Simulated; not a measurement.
**Y3Mg: what symmetry allows forces and stress to be**

```yaml
crystal:
  lattice:
    - [0.00000, 3.85338, 3.97094]
    - [3.85338, 0.00000, 3.97094]
    - [3.85338, 3.85338, 0.00000]
  atoms:
    - { symbol: Y, position: [0.49277, 0.49277, 0.50723] }
    - { symbol: Y, position: [0.24717, 0.24717, 0.25283] }
    - { symbol: Y, position: [0.74717, 0.74717, 0.75283] }
    - { symbol: Mg, position: [0.01289, 0.01289, 0.98711] }
```

All numbers below come from an electronic-structure code, DFT PBE, scalar-relativistic, plane waves, PAW.

Cutoff 420 eV; k points 8×8×8 on the computed 4-atom cell (Γ-centred); Gaussian smearing, width 0.10 eV; no spin polarisation.

This distorted cell has space group I4mm, with 8 operations.

Without a calculation: in which directions can each atom feel a force?

A force must be left unchanged by every operation that keeps its atom in place, so it lies in the space that those operations leave fixed. Atoms that the group maps onto each other feel forces of one size.
```
atom site symmetry operations at the site equivalent to atom allowed force (Cartesian)
  Y1            4mm                       8                   1   along (0.00, 0.00, 1.00)
  Y2           2mm.                       4                   2   along (0.00, 0.00, 1.00)
  Y3           2mm.                       4                   2   along (0.00, 0.00, 1.00)
 Mg4            4mm                       8                   4   along (0.00, 0.00, 1.00)
```

That leaves 3 independent force components of 12, tied by 1 condition that the forces sum to zero, so 2 remain. A relaxation in this cell that keeps the symmetry moves the atoms in these directions alone.

And the stress tensor?

It must be invariant under the point group, which leaves 2 independent components: yz, xz, xy vanish; xx = yy.

Do the computed values obey this?

Yes. Forces (eV/Å):
```
Y1   0.000  0.000  0.133
Y2   0.000  0.000  0.111
Y3   0.000  0.000  0.111
Mg4  0.000  0.000 -0.354
```

Stress (GPa, compression positive, xx yy zz yz xz xy): 0.73 0.73 0.94 0.00 0.00 0.00. The program imposes the same operations on density, forces and stress, so this confirms the analysis and is no independent test of the calculation.

The PBE single point behind this (4 atoms in its input) needed 5 s of wall time on one thread (processor not recorded). Launch command: `dft run input.yaml --threads 1 --pin off --max-ram 1331MiB --backend cpu --events-out ev --progress --plain --runs-dir out`. The program was a development build.
